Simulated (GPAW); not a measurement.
# Ti (Im-3m) in GPAW: notebook

Aim: see how the results for Ti move with the level of theory and the settings. Levels: RPBE+D3(BJ), RPBE+D4. Tasks: relaxation of cell and atoms.

Everything below comes from runs of GPAW 26.7.0. Logs are shortened: lines on timing, memory, paths and dates and some standing lists are left out, and cuts for length are marked. The log counts tension as positive stress, the text compression.

## 1. The crystal as given

Symmetry: Im-3m, No. 229, cubic system. The conventional cell has a = 3.282 Å, b = 3.282 Å, c = 3.282 Å, α = 90.00°, β = 90.00°, γ = 90.00°. Ti (site symmetry m-3m) is surrounded by 8 Ti at 2.84 Å.

This isn't the form of Ti at room conditions, which is hcp.

## 2. Relaxation of cell and atoms, RPBE+D3(BJ)

File run.py:

```python
from ase import Atoms
from ase.calculators.mixing import SumCalculator
from ase.filters import FrechetCellFilter
from ase.io import write
from ase.optimize import BFGS
from dftd3.ase import DFTD3
from gpaw import GPAW, PW

atoms = Atoms(['Ti'],
              cell=[[-1.641, 1.641, 1.641],
                    [1.641, -1.641, 1.641],
                    [1.641, 1.641, -1.641]],
              scaled_positions=[[0.0, 0.0, 0.0]],
              pbc=True)

calc = GPAW(mode=PW(600),
            xc='RPBE',
            kpts={'size': (11, 11, 11), 'gamma': True},
            occupations={'name': 'fermi-dirac', 'width': 0.05},
            nbands=14,
            convergence={'density': 1e-05, 'forces': 0.0001},
            maxiter=150,
            txt='gpaw.txt')
atoms.calc = SumCalculator([calc, DFTD3(method='rpbe', damping='d3bj')])
opt = BFGS(FrechetCellFilter(atoms), trajectory='relax.traj', logfile='-')
done = opt.run(fmax=0.05, steps=40)
calc.write('gs.gpw')
write('result.traj', atoms)
print('Converged:', done)
print('Cell:', atoms.cell.cellpar().round(4))
print('Volume:', round(atoms.get_volume(), 4))
print(atoms.get_scaled_positions().round(5))
```

Potentials or basis: the program's PAW data sets (release 1.2.1) made for this functional, pw.

Run with:

```bash
$ OMP_NUM_THREADS=1 python run.py
```

gpaw.txt:

```text
__  _  _
 | _ |_)|_||  |
 |__||  | ||/\| - 26.7.0

Input parameters:
  mode=PW(ecut=600.0),
  convergence={'density': 1e-05, 'forces': 0.0001},
  kpts=MonkhorstPack(size=(11, 11, 11), gamma=True),
  maxiter=150,
  nbands=14,
  occupations=Occupations(name='fermi-dirac', width=0.05),
  xc=XC(name='RPBE')

Diagonalizing LCAO Hamiltonian
Converting LCAO to pw mode

       Ti

Atoms  # Å, Bohr magnetons
|   | symbol |        x |        y |        z |    initial magnetic moments |
|---|--------|----------|----------|----------|-----------------------------|
| 0 |     Ti | 0.000000 | 0.000000 | 0.000000 | ( 0.0000,  0.0000,  0.0000) |

Unit cell  # Å
| periodic |         x |         y |         z |  lengths |     angles |
|----------|-----------|-----------|-----------|----------|------------|
|      yes | -1.641000 |  1.641000 |  1.641000 | 2.842295 | 109.471221 |
|      yes |  1.641000 | -1.641000 |  1.641000 | 2.842295 | 109.471221 |
|      yes |  1.641000 |  1.641000 | -1.641000 | 2.842295 | 109.471221 |

Number of symmetries: 48
Symmetry operations  # r_c * U_cc + t_c -> r_c
|    | kind |            matrix            |
|----|------|------------------------------|
|  0 |  σ   |  1, 1, 1,  0, 0,-1,  0,-1, 0 |
|  1 |  C4  |  1, 1, 1,  0, 0,-1, -1, 0, 0 |
|  2 |  C2  |  1, 1, 1,  0,-1, 0,  0, 0,-1 |
|  3 |  S6  |  1, 1, 1,  0,-1, 0, -1, 0, 0 |
|  4 |  S6  |  1, 1, 1, -1, 0, 0,  0, 0,-1 |
|  5 |  C4  |  1, 1, 1, -1, 0, 0,  0,-1, 0 |
|  6 |  E   |  1, 0, 0,  0, 1, 0,  0, 0, 1 |
|  7 |  σ   |  1, 0, 0,  0, 1, 0, -1,-1,-1 |
|  8 |  σ   |  1, 0, 0,  0, 0, 1,  0, 1, 0 |
|  9 |  C3  |  1, 0, 0,  0, 0, 1, -1,-1,-1 |
| 10 |  C3  |  1, 0, 0, -1,-1,-1,  0, 1, 0 |
| 11 |  σ   |  1, 0, 0, -1,-1,-1,  0, 0, 1 |
| 12 |  σ   |  0, 1, 0,  1, 0, 0,  0, 0, 1 |
| 13 |  C2  |  0, 1, 0,  1, 0, 0, -1,-1,-1 |
| 14 |  C3  |  0, 1, 0,  0, 0, 1,  1, 0, 0 |
| 15 |  S4  |  0, 1, 0,  0, 0, 1, -1,-1,-1 |
| 16 |  S4  |  0, 1, 0, -1,-1,-1,  1, 0, 0 |
[... 190 lines left out ...]
No gap
No difference between direct/indirect transitions

Stress tensor  # eV/Ang^3
|         x |         y |         z |
|-----------|-----------|-----------|
| -0.000839 | -0.000000 |  0.000000 |
| -0.000000 | -0.000839 |  0.000000 |
|  0.000000 |  0.000000 | -0.000839 |

Forces  # eV/Ang
|       x |       y |       z |
|---------|---------|---------|
| 0.00000 | 0.00000 | 0.00000 |  # Ti   0

Interpolating wave functions to new cell

       Ti

Atoms  # Å, Bohr magnetons
|   | symbol |        x |        y |        z |    initial magnetic moments |
|---|--------|----------|----------|----------|-----------------------------|
| 0 |     Ti | 0.000000 | 0.000000 | 0.000000 | ( 0.0000,  0.0000,  0.0000) |

Unit cell  # Å
| periodic |         x |         y |         z |  lengths |     angles |
|----------|-----------|-----------|-----------|----------|------------|
|      yes | -1.548445 |  1.548445 |  1.548445 | 2.681985 | 109.471221 |
|      yes |  1.548445 | -1.548445 |  1.548445 | 2.681985 | 109.471221 |
|      yes |  1.548445 |  1.548445 | -1.548445 | 2.681985 | 109.471221 |

Number of symmetries: 48
Symmetry operations  # r_c * U_cc + t_c -> r_c
|    | kind |            matrix            |
|----|------|------------------------------|
|  0 |  σ   |  1, 1, 1,  0, 0,-1,  0,-1, 0 |
|  1 |  C4  |  1, 1, 1,  0, 0,-1, -1, 0, 0 |
|  2 |  C2  |  1, 1, 1,  0,-1, 0,  0, 0,-1 |
|  3 |  S6  |  1, 1, 1,  0,-1, 0, -1, 0, 0 |
|  4 |  S6  |  1, 1, 1, -1, 0, 0,  0, 0,-1 |
|  5 |  C4  |  1, 1, 1, -1, 0, 0,  0,-1, 0 |
|  6 |  E   |  1, 0, 0,  0, 1, 0,  0, 0, 1 |
|  7 |  σ   |  1, 0, 0,  0, 1, 0, -1,-1,-1 |
|  8 |  σ   |  1, 0, 0,  0, 0, 1,  0, 1, 0 |
|  9 |  C3  |  1, 0, 0,  0, 0, 1, -1,-1,-1 |
| 10 |  C3  |  1, 0, 0, -1,-1,-1,  0, 1, 0 |
| 11 |  σ   |  1, 0, 0, -1,-1,-1,  0, 0, 1 |
| 12 |  σ   |  0, 1, 0,  1, 0, 0,  0, 0, 1 |
| 13 |  C2  |  0, 1, 0,  1, 0, 0, -1,-1,-1 |
| 14 |  C3  |  0, 1, 0,  0, 0, 1,  1, 0, 0 |
| 15 |  S4  |  0, 1, 0,  0, 0, 1, -1,-1,-1 |
| 16 |  S4  |  0, 1, 0, -1,-1,-1,  1, 0, 0 |
[... 191 lines left out ...]
No gap
No difference between direct/indirect transitions

Stress tensor  # eV/Ang^3
|         x |         y |         z |
|-----------|-----------|-----------|
| -0.149719 | -0.000000 | -0.000000 |
| -0.000000 | -0.149719 |  0.000000 |
| -0.000000 |  0.000000 | -0.149719 |

Forces  # eV/Ang
|        x |       y |        z |
|----------|---------|----------|
| -0.00000 | 0.00000 | -0.00000 |  # Ti   0

Interpolating wave functions to new cell

       Ti

Atoms  # Å, Bohr magnetons
|   | symbol |         x |        y |         z |    initial magnetic moments |
|---|--------|-----------|----------|-----------|-----------------------------|
| 0 |     Ti | -0.000000 | 0.000000 | -0.000000 | ( 0.0000,  0.0000,  0.0000) |

Unit cell  # Å
| periodic |         x |         y |         z |  lengths |     angles |
|----------|-----------|-----------|-----------|----------|------------|
|      yes | -1.447735 |  1.447735 |  1.447735 | 2.507551 | 109.471221 |
|      yes |  1.447735 | -1.447735 |  1.447735 | 2.507551 | 109.471221 |
|      yes |  1.447735 |  1.447735 | -1.447735 | 2.507551 | 109.471221 |

Number of symmetries: 48
Symmetry operations  # r_c * U_cc + t_c -> r_c
|    | kind |            matrix            |
|----|------|------------------------------|
|  0 |  σ   |  1, 1, 1,  0, 0,-1,  0,-1, 0 |
|  1 |  C4  |  1, 1, 1,  0, 0,-1, -1, 0, 0 |
|  2 |  C2  |  1, 1, 1,  0,-1, 0,  0, 0,-1 |
|  3 |  S6  |  1, 1, 1,  0,-1, 0, -1, 0, 0 |
|  4 |  S6  |  1, 1, 1, -1, 0, 0,  0, 0,-1 |
|  5 |  C4  |  1, 1, 1, -1, 0, 0,  0,-1, 0 |
|  6 |  E   |  1, 0, 0,  0, 1, 0,  0, 0, 1 |
|  7 |  σ   |  1, 0, 0,  0, 1, 0, -1,-1,-1 |
|  8 |  σ   |  1, 0, 0,  0, 0, 1,  0, 1, 0 |
|  9 |  C3  |  1, 0, 0,  0, 0, 1, -1,-1,-1 |
| 10 |  C3  |  1, 0, 0, -1,-1,-1,  0, 1, 0 |
| 11 |  σ   |  1, 0, 0, -1,-1,-1,  0, 0, 1 |
| 12 |  σ   |  0, 1, 0,  1, 0, 0,  0, 0, 1 |
| 13 |  C2  |  0, 1, 0,  1, 0, 0, -1,-1,-1 |
| 14 |  C3  |  0, 1, 0,  0, 0, 1,  1, 0, 0 |
| 15 |  S4  |  0, 1, 0,  0, 0, 1, -1,-1,-1 |
| 16 |  S4  |  0, 1, 0, -1,-1,-1,  1, 0, 0 |
[... 191 lines left out ...]
No gap
No difference between direct/indirect transitions

Stress tensor  # eV/Ang^3
|         x |         y |         z |
|-----------|-----------|-----------|
| -0.432762 | -0.000000 |  0.000000 |
| -0.000000 | -0.432762 | -0.000000 |
|  0.000000 | -0.000000 | -0.432762 |

Forces  # eV/Ang
|       x |        y |        z |
|---------|----------|----------|
| 0.00000 | -0.00000 | -0.00000 |  # Ti   0

Interpolating wave functions to new cell

       Ti

Atoms  # Å, Bohr magnetons
|   | symbol |         x |         y |         z |    initial magnetic moments |
|---|--------|-----------|-----------|-----------|-----------------------------|
| 0 |     Ti | -0.000000 | -0.000000 | -0.000000 | ( 0.0000,  0.0000,  0.0000) |

Unit cell  # Å
| periodic |         x |         y |         z |  lengths |     angles |
|----------|-----------|-----------|-----------|----------|------------|
|      yes | -1.460012 |  1.460012 |  1.460012 | 2.528815 | 109.471221 |
|      yes |  1.460012 | -1.460012 |  1.460012 | 2.528815 | 109.471221 |
|      yes |  1.460012 |  1.460012 | -1.460012 | 2.528815 | 109.471221 |

Number of symmetries: 48
Symmetry operations  # r_c * U_cc + t_c -> r_c
|    | kind |            matrix            |
|----|------|------------------------------|
|  0 |  σ   |  1, 1, 1,  0, 0,-1,  0,-1, 0 |
|  1 |  C4  |  1, 1, 1,  0, 0,-1, -1, 0, 0 |
|  2 |  C2  |  1, 1, 1,  0,-1, 0,  0, 0,-1 |
|  3 |  S6  |  1, 1, 1,  0,-1, 0, -1, 0, 0 |
|  4 |  S6  |  1, 1, 1, -1, 0, 0,  0, 0,-1 |
|  5 |  C4  |  1, 1, 1, -1, 0, 0,  0,-1, 0 |
|  6 |  E   |  1, 0, 0,  0, 1, 0,  0, 0, 1 |
|  7 |  σ   |  1, 0, 0,  0, 1, 0, -1,-1,-1 |
|  8 |  σ   |  1, 0, 0,  0, 0, 1,  0, 1, 0 |
|  9 |  C3  |  1, 0, 0,  0, 0, 1, -1,-1,-1 |
| 10 |  C3  |  1, 0, 0, -1,-1,-1,  0, 1, 0 |
| 11 |  σ   |  1, 0, 0, -1,-1,-1,  0, 0, 1 |
| 12 |  σ   |  0, 1, 0,  1, 0, 0,  0, 0, 1 |
| 13 |  C2  |  0, 1, 0,  1, 0, 0, -1,-1,-1 |
| 14 |  C3  |  0, 1, 0,  0, 0, 1,  1, 0, 0 |
| 15 |  S4  |  0, 1, 0,  0, 0, 1, -1,-1,-1 |
| 16 |  S4  |  0, 1, 0, -1,-1,-1,  1, 0, 0 |
[... 190 lines left out ...]
No gap
No difference between direct/indirect transitions

Stress tensor  # eV/Ang^3
|         x |         y |         z |
|-----------|-----------|-----------|
| -0.388269 | -0.000000 | -0.000000 |
| -0.000000 | -0.388269 | -0.000000 |
| -0.000000 | -0.000000 | -0.388269 |

Forces  # eV/Ang
|       x |        y |        z |
|---------|----------|----------|
| 0.00000 | -0.00000 | -0.00000 |  # Ti   0

# Writing to gs.gpw (mode='')
```

It took 31 s on 1 thread of Arm Neoverse V1, shared host; peak memory 0.17 GiB.

Results:

```
Free energy                            : -10.3473 eV
Relaxed volume                         : 12.45 Å³/atom
Relaxed cell                           : a = 2.529 Å, b = 2.529 Å, c = 2.529 Å, α = 109.47°, β = 109.47°, γ = 109.47°
Space group after relaxing (to 0.05 Å) : Im-3m (No. 229)
Energy gained by relaxing              : 719.0 meV/atom
Ionic steps                            : 4
Pressure after relaxing                : -0.3 GPa
Band gap on the k mesh                 : none (metal or under the smearing width)
Dispersion energy per atom             : -5.020 eV
```

Step by step:
| step | energy change (eV) | largest force (eV/Å) | pressure (GPa) | volume (Å³) |
| --- | --- | --- | --- | --- |
| 1 | 0.0000 | 0.0000 | -36.83 | 17.68 |
| 2 | -0.5368 | 0.0000 | -23.53 | 14.85 |
| 3 | -0.7129 | 0.0000 | 4.13 | 12.14 |
| 4 | -0.7190 | 0.0000 | -0.28 | 12.45 |

Final structure:
```xyz
1
Lattice="-1.4600 1.4600 1.4600 1.4600 -1.4600 1.4600 1.4600 1.4600 -1.4600" Properties=species:S:1:pos:R:3 pbc="T T T"
Ti    0.0000    0.0000    0.0000
```

Caveat: the real-space grid changes only in steps as the cell moves; the volume moved by over 15 % at a fixed basis, so the end points are rough; the volume moved by -30 % from the deposited cell, more than functionals usually miss; pairwise dispersion overbinds metals, which lowers pressure and volume.

## 3. Relaxation of cell and atoms, RPBE+D4

Changes to run.py since step 2:

```diff
@@ -4,4 +4,4 @@
 from ase.io import write
-from ase.optimize import BFGS
-from dftd3.ase import DFTD3
+from ase.optimize import LBFGS
+from dftd4.ase import DFTD4
 from gpaw import GPAW, PW
@@ -23,4 +23,4 @@
             txt='gpaw.txt')
-atoms.calc = SumCalculator([calc, DFTD3(method='rpbe', damping='d3bj')])
-opt = BFGS(FrechetCellFilter(atoms), trajectory='relax.traj', logfile='-')
+atoms.calc = SumCalculator([calc, DFTD4(method='rpbe')])
+opt = LBFGS(FrechetCellFilter(atoms), trajectory='relax.traj', logfile='-')
 done = opt.run(fmax=0.05, steps=40)
```

Potentials or basis: the program's PAW data sets (release 1.2.1) made for this functional, pw.

Run with:

```bash
$ OMP_NUM_THREADS=1 python run.py
```

gpaw.txt:

```text
__  _  _
 | _ |_)|_||  |
 |__||  | ||/\| - 26.7.0

Input parameters:
  mode=PW(ecut=600.0),
  convergence={'density': 1e-05, 'forces': 0.0001},
  kpts=MonkhorstPack(size=(11, 11, 11), gamma=True),
  maxiter=150,
  nbands=14,
  occupations=Occupations(name='fermi-dirac', width=0.05),
  xc=XC(name='RPBE')

Diagonalizing LCAO Hamiltonian
Converting LCAO to pw mode

       Ti

Atoms  # Å, Bohr magnetons
|   | symbol |        x |        y |        z |    initial magnetic moments |
|---|--------|----------|----------|----------|-----------------------------|
| 0 |     Ti | 0.000000 | 0.000000 | 0.000000 | ( 0.0000,  0.0000,  0.0000) |

Unit cell  # Å
| periodic |         x |         y |         z |  lengths |     angles |
|----------|-----------|-----------|-----------|----------|------------|
|      yes | -1.641000 |  1.641000 |  1.641000 | 2.842295 | 109.471221 |
|      yes |  1.641000 | -1.641000 |  1.641000 | 2.842295 | 109.471221 |
|      yes |  1.641000 |  1.641000 | -1.641000 | 2.842295 | 109.471221 |

Number of symmetries: 48
Symmetry operations  # r_c * U_cc + t_c -> r_c
|    | kind |            matrix            |
|----|------|------------------------------|
|  0 |  σ   |  1, 1, 1,  0, 0,-1,  0,-1, 0 |
|  1 |  C4  |  1, 1, 1,  0, 0,-1, -1, 0, 0 |
|  2 |  C2  |  1, 1, 1,  0,-1, 0,  0, 0,-1 |
|  3 |  S6  |  1, 1, 1,  0,-1, 0, -1, 0, 0 |
|  4 |  S6  |  1, 1, 1, -1, 0, 0,  0, 0,-1 |
|  5 |  C4  |  1, 1, 1, -1, 0, 0,  0,-1, 0 |
|  6 |  E   |  1, 0, 0,  0, 1, 0,  0, 0, 1 |
|  7 |  σ   |  1, 0, 0,  0, 1, 0, -1,-1,-1 |
|  8 |  σ   |  1, 0, 0,  0, 0, 1,  0, 1, 0 |
|  9 |  C3  |  1, 0, 0,  0, 0, 1, -1,-1,-1 |
| 10 |  C3  |  1, 0, 0, -1,-1,-1,  0, 1, 0 |
| 11 |  σ   |  1, 0, 0, -1,-1,-1,  0, 0, 1 |
| 12 |  σ   |  0, 1, 0,  1, 0, 0,  0, 0, 1 |
| 13 |  C2  |  0, 1, 0,  1, 0, 0, -1,-1,-1 |
| 14 |  C3  |  0, 1, 0,  0, 0, 1,  1, 0, 0 |
| 15 |  S4  |  0, 1, 0,  0, 0, 1, -1,-1,-1 |
| 16 |  S4  |  0, 1, 0, -1,-1,-1,  1, 0, 0 |
[... 190 lines left out ...]
No gap
No difference between direct/indirect transitions

Stress tensor  # eV/Ang^3
|         x |         y |         z |
|-----------|-----------|-----------|
| -0.000839 |  0.000000 |  0.000000 |
|  0.000000 | -0.000839 | -0.000000 |
|  0.000000 | -0.000000 | -0.000839 |

Forces  # eV/Ang
|       x |       y |       z |
|---------|---------|---------|
| 0.00000 | 0.00000 | 0.00000 |  # Ti   0

Interpolating wave functions to new cell

       Ti

Atoms  # Å, Bohr magnetons
|   | symbol |        x |         y |         z |    initial magnetic moments |
|---|--------|----------|-----------|-----------|-----------------------------|
| 0 |     Ti | 0.000000 | -0.000000 | -0.000000 | ( 0.0000,  0.0000,  0.0000) |

Unit cell  # Å
| periodic |         x |         y |         z |  lengths |     angles |
|----------|-----------|-----------|-----------|----------|------------|
|      yes | -1.633259 |  1.633259 |  1.633259 | 2.828888 | 109.471221 |
|      yes |  1.633259 | -1.633259 |  1.633259 | 2.828888 | 109.471221 |
|      yes |  1.633259 |  1.633259 | -1.633259 | 2.828888 | 109.471221 |

Number of symmetries: 48
Symmetry operations  # r_c * U_cc + t_c -> r_c
|    | kind |            matrix            |
|----|------|------------------------------|
|  0 |  σ   |  1, 1, 1,  0, 0,-1,  0,-1, 0 |
|  1 |  C4  |  1, 1, 1,  0, 0,-1, -1, 0, 0 |
|  2 |  C2  |  1, 1, 1,  0,-1, 0,  0, 0,-1 |
|  3 |  S6  |  1, 1, 1,  0,-1, 0, -1, 0, 0 |
|  4 |  S6  |  1, 1, 1, -1, 0, 0,  0, 0,-1 |
|  5 |  C4  |  1, 1, 1, -1, 0, 0,  0,-1, 0 |
|  6 |  E   |  1, 0, 0,  0, 1, 0,  0, 0, 1 |
|  7 |  σ   |  1, 0, 0,  0, 1, 0, -1,-1,-1 |
|  8 |  σ   |  1, 0, 0,  0, 0, 1,  0, 1, 0 |
|  9 |  C3  |  1, 0, 0,  0, 0, 1, -1,-1,-1 |
| 10 |  C3  |  1, 0, 0, -1,-1,-1,  0, 1, 0 |
| 11 |  σ   |  1, 0, 0, -1,-1,-1,  0, 0, 1 |
| 12 |  σ   |  0, 1, 0,  1, 0, 0,  0, 0, 1 |
| 13 |  C2  |  0, 1, 0,  1, 0, 0, -1,-1,-1 |
| 14 |  C3  |  0, 1, 0,  0, 0, 1,  1, 0, 0 |
| 15 |  S4  |  0, 1, 0,  0, 0, 1, -1,-1,-1 |
| 16 |  S4  |  0, 1, 0, -1,-1,-1,  1, 0, 0 |
[... 190 lines left out ...]
No gap
No difference between direct/indirect transitions

Stress tensor  # eV/Ang^3
|         x |         y |         z |
|-----------|-----------|-----------|
| -0.010082 | -0.000000 | -0.000000 |
| -0.000000 | -0.010082 |  0.000000 |
| -0.000000 |  0.000000 | -0.010082 |

Forces  # eV/Ang
|        x |       y |        z |
|----------|---------|----------|
| -0.00000 | 0.00000 | -0.00000 |  # Ti   0

Interpolating wave functions to new cell

       Ti

Atoms  # Å, Bohr magnetons
|   | symbol |        x |        y |         z |    initial magnetic moments |
|---|--------|----------|----------|-----------|-----------------------------|
| 0 |     Ti | 0.000000 | 0.000000 | -0.000000 | ( 0.0000,  0.0000,  0.0000) |

Unit cell  # Å
| periodic |         x |         y |         z |  lengths |     angles |
|----------|-----------|-----------|-----------|----------|------------|
|      yes | -1.624549 |  1.624549 |  1.624549 | 2.813802 | 109.471221 |
|      yes |  1.624549 | -1.624549 |  1.624549 | 2.813802 | 109.471221 |
|      yes |  1.624549 |  1.624549 | -1.624549 | 2.813802 | 109.471221 |

Number of symmetries: 48
Symmetry operations  # r_c * U_cc + t_c -> r_c
|    | kind |            matrix            |
|----|------|------------------------------|
|  0 |  σ   |  1, 1, 1,  0, 0,-1,  0,-1, 0 |
|  1 |  C4  |  1, 1, 1,  0, 0,-1, -1, 0, 0 |
|  2 |  C2  |  1, 1, 1,  0,-1, 0,  0, 0,-1 |
|  3 |  S6  |  1, 1, 1,  0,-1, 0, -1, 0, 0 |
|  4 |  S6  |  1, 1, 1, -1, 0, 0,  0, 0,-1 |
|  5 |  C4  |  1, 1, 1, -1, 0, 0,  0,-1, 0 |
|  6 |  E   |  1, 0, 0,  0, 1, 0,  0, 0, 1 |
|  7 |  σ   |  1, 0, 0,  0, 1, 0, -1,-1,-1 |
|  8 |  σ   |  1, 0, 0,  0, 0, 1,  0, 1, 0 |
|  9 |  C3  |  1, 0, 0,  0, 0, 1, -1,-1,-1 |
| 10 |  C3  |  1, 0, 0, -1,-1,-1,  0, 1, 0 |
| 11 |  σ   |  1, 0, 0, -1,-1,-1,  0, 0, 1 |
| 12 |  σ   |  0, 1, 0,  1, 0, 0,  0, 0, 1 |
| 13 |  C2  |  0, 1, 0,  1, 0, 0, -1,-1,-1 |
| 14 |  C3  |  0, 1, 0,  0, 0, 1,  1, 0, 0 |
| 15 |  S4  |  0, 1, 0,  0, 0, 1, -1,-1,-1 |
| 16 |  S4  |  0, 1, 0, -1,-1,-1,  1, 0, 0 |
[... 190 lines left out ...]
No gap
No difference between direct/indirect transitions

Stress tensor  # eV/Ang^3
|         x |         y |         z |
|-----------|-----------|-----------|
| -0.021057 | -0.000000 |  0.000000 |
| -0.000000 | -0.021057 |  0.000000 |
|  0.000000 |  0.000000 | -0.021057 |

Forces  # eV/Ang
|        x |       y |       z |
|----------|---------|---------|
| -0.00000 | 0.00000 | 0.00000 |  # Ti   0

# Writing to gs.gpw (mode='')
```

It took 27 s on 1 thread of Arm Neoverse V1, shared host; peak memory 0.16 GiB.

What came out:

```yaml
Free_energy: -6.5269 eV
Relaxed_volume: 17.15 Å³/atom
Relaxed_cell: a = 2.814 Å, b = 2.814 Å, c = 2.814 Å, α = 109.47°, β = 109.47°, γ = 109.47°
Space_group_after_relaxing_to_0.05_Å: Im-3m (No. 229)
Energy_gained_by_relaxing: 2.4 meV/atom
Ionic_steps: 3
Pressure_after_relaxing: 0.0 GPa
Band_gap_on_the_k_mesh: none (metal or under the smearing width)
Dispersion_energy_per_atom: -0.368 eV
```

Step by step:
```csv
step,energy change (eV),largest force (eV/Å),pressure (GPa),volume (Å³)
1,0.0000,0.0000,-3.00,17.68
2,-0.0024,0.0000,-1.61,17.43
3,-0.0024,0.0000,0.03,17.15
```

Final structure:
```yaml
crystal:
  lattice:
    - [-1.62455, 1.62455, 1.62455]
    - [1.62455, -1.62455, 1.62455]
    - [1.62455, 1.62455, -1.62455]
  atoms:
    - { symbol: Ti, position: [0.00000, 0.00000, 0.00000] }
```

Levels at points of the mesh, in eV from the Fermi level:
| k point | band 3 | band 4 | band 5 | band 6 | band 7 | band 8 | band 9 | band 10 |
| --- | --- | --- | --- | --- | --- | --- | --- | --- |
| (0.00, 0.00, 0.00) | -32.41 | -32.41 | -5.95 | 1.03 | 1.03 | 1.03 | 2.80 | 2.80 |

Caveat: the real-space grid changes only in steps as the cell moves; pairwise dispersion overbinds metals, which lowers pressure and volume.
